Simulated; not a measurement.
Write the native input for the program that does the following.

```
Task                : relaxation of cell and atoms
Functional          : PBEsol
Potentials or basis : built-in PAW
Cutoff              : 420 eV (not typed: the program's choice for these potentials)
k mesh              : 8 × 8 × 3
Occupations         : fermi-dirac, width 0.05 eV
Spin                : no spin polarisation
```

The system is In2Se3.

```xyz
5
Lattice="3.9754 0.0000 0.0000 1.9861 3.4440 0.0000 0.0164 0.0283 9.8641" Properties=species:S:1:pos:R:3 pbc="T T T"
In    3.9765    2.2985    1.8705
In    2.0014    1.1738    7.9936
Se    3.9893    2.3226    6.6715
Se    1.9886    1.1498    3.1926
Se    0.0000    0.0000    0.0000
```

The cell comes from a database or a generator and needn't be the stable form of this composition.

The input as run:

input.yaml

```yaml
crystal:
  lattice:
    - [3.9754087609, 0.0, 0.0]
    - [1.986098734, 3.4440312671, 0.0]
    - [0.0164400351, 0.028333768, 9.864078364]
  atoms:
    - { symbol: In, position: [0.66684806, 0.66583123, 0.1896293] }
    - { symbol: In, position: [0.33315194, 0.33416877, 0.8103707] }
    - { symbol: Se, position: [0.6665612, 0.66881569, 0.67634528] }
    - { symbol: Se, position: [0.3334388, 0.33118431, 0.32365472] }
    - { symbol: Se, position: [0.0, 0.0, 0.0] }
hamiltonian:
  xc: pbesol
  pseudopotentials: { kind: paw }
kpoints:
  mp_grid: { grid: [8, 8, 3] }
scf:
  occupations: { method: fermi_dirac, width: 0.05 }
output:
  forces: true
  stress: true
  eigenvalues: true
relax:
  f_tol: 0.01
  max_steps: 40
  cell: { stress_tol: 0.05 }
```

Potentials or basis: built-in PAW.

Launch:

```bash
$ dft run input.yaml --threads 2 --pin off --max-ram 5632MiB --backend cpu --events-out ev --progress --plain --runs-dir out
```

Results of the run:

```json
{"Relaxed volume": "25.62 Å³/atom", "Relaxed cell": "a = 3.949 Å, b = 3.949 Å, c = 9.488 Å, α = 89.96°, β = 89.98°, γ = 60.00°", "Space group after relaxing (to 0.05 Å)": "P-3m1 (No. 164)", "Energy gained by relaxing": "3.5 meV/atom", "Ionic steps": "8", "Pressure after relaxing": "0.0 GPa", "Band gap on the k mesh": "none (metal or under the smearing width)"}
```

Caveat: the plane-wave basis is chosen anew once the cell has moved, so the energies of steps on either side of that aren't comparable; the PAW data sets come from PBE, with cores solved anew for the run's functional, which leaves a small shift of forces and pressure.

It took 2.1 min on 2 threads of Arm Neoverse V2 (shared host), peak memory 0.72 GiB.
